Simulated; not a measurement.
TaO2:

```
CELL_PARAMETERS angstrom
5.00715 0.00000 0.00000
0.00000 5.00715 0.00000
0.00000 0.00000 2.87610
ATOMIC_POSITIONS crystal
Ta 0.50000 0.50000 0.00000
Ta 0.00000 0.00000 0.50000
O 0.78528 0.78528 0.00000
O 0.21472 0.21472 0.00000
O 0.28528 0.71472 0.50000
O 0.71472 0.28528 0.50000
```

The cell comes from a database or a generator and needn't be the stable form of this composition.

```yaml
Program: an electronic-structure code
Task: relaxation of cell and atoms
Functional: revPBE
Potentials_or_basis: built-in PAW
Cutoff: "420 eV (not typed: the program's choice for these potentials)"
k_mesh: 6 × 6 × 9
Occupations: fermi-dirac, width 0.05 eV
Spin: no spin polarisation
```

At the start: volume 12.02 Å³/atom.

Where does the relaxation end?

It ends after 8 steps and the volume is 12.13 Å³/atom (+0.9 %); space group P4_2/mnm (No. 136, to 0.05 Å).

The path:
```
step  energy change (eV)  largest force (eV/Å)  volume (Å³)
   1              0.0000                0.2209        72.11
   2             -0.0053                0.1057        72.92
   3             -0.0092                0.0687        72.77
   4             -0.0100                0.0073        72.72
   5             -0.0099                0.0001        72.75
   6             -0.0128                0.0001        72.75
   7             -0.0127                0.0000        72.77
   8             -0.0128                0.0000        72.77
```

Final structure:
```
Ta O
1.0
     5.00764    0.00000    0.00000
     0.00000    5.00764    0.00000
     0.00000    0.00000    2.90204
Ta O
2 4
Direct
  0.50000 0.50000 0.00000
  0.00000 0.00000 0.50000
  0.78767 0.78767 0.00000
  0.21233 0.21233 0.00000
  0.28767 0.71233 0.50000
  0.71233 0.28767 0.50000
```

Caveat: the plane-wave basis is chosen anew once the cell has moved, so the energies of steps on either side of that aren't comparable; the pressure holds a Pulay correction of +0.6 GPa for the finite cutoff; the PAW data sets come from PBE, with cores solved anew for the run's functional, which leaves a small shift of forces and pressure.

Cost: the revPBE cell relaxation behind this (6 atoms in its input) took 27 s (wall time) on 2 threads of Arm Neoverse V1, with a peak memory of 0.4 GiB. Command: `dft run input.yaml --threads 2 --pin off --max-ram 5632MiB --backend cpu --events-out ev --progress --plain --runs-dir out`. The host was shared, so the time is rough. The program was a development build.
